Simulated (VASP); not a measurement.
# MgGe: equation of state with PBE

MgGe:

```
CELL_PARAMETERS angstrom
5.34464 -1.58980 0.00000
5.34464 1.58980 0.00000
-1.49515 0.00000 4.60226
ATOMIC_POSITIONS crystal
Ge 0.37412 0.37412 0.21541
Ge 0.62587 0.62587 0.78459
Mg 0.11911 0.11911 0.29004
Mg 0.88089 0.88089 0.70996
```

The cell comes from a database or a generator and needn't be the stable form of this composition.

```json
{
 "Program": "VASP 6.6.1",
 "Task": "equation of state",
 "Functional": "PBE",
 "Potentials or basis": "VASP PAW PBE potentials, release 64 (Ge_d, Mg)",
 "Cutoff": "520 eV",
 "k mesh": "9 × 9 × 6",
 "Occupations": "fermi-dirac, width 0.05 eV",
 "Spin": "no spin polarisation",
 "Further INCAR settings": "ALGO = Normal; EDIFF = 1e-07; NBANDS = 24"
}
```

| Quantity | Value |
| --- | --- |
| Equilibrium volume | 19.53 Å³/atom |
| Bulk modulus at fixed shape and positions | 54 GPa |
| Pressure derivative of the bulk modulus | 4.4 |

Energy against volume, from the lowest point:
| volume (Å³/atom) | energy (meV/atom) |
| --- | --- |
| 18.379 | 12.77 |
| 18.770 | 5.34 |
| 19.161 | 1.19 |
| 19.553 | 0.00 |
| 19.944 | 1.45 |
| 20.335 | 5.27 |
| 20.726 | 11.22 |

All runs of the series together: 60 min on 1 thread of Intel(R) Xeon(R) Platinum 8175M CPU @ 2.50GHz (Skylake/Cascade Lake), on a shared host.

Caveat: the cell was scaled at fixed shape and fractional positions, which overstates the stiffness of a crystal with free parameters, most of all of layers and chains.
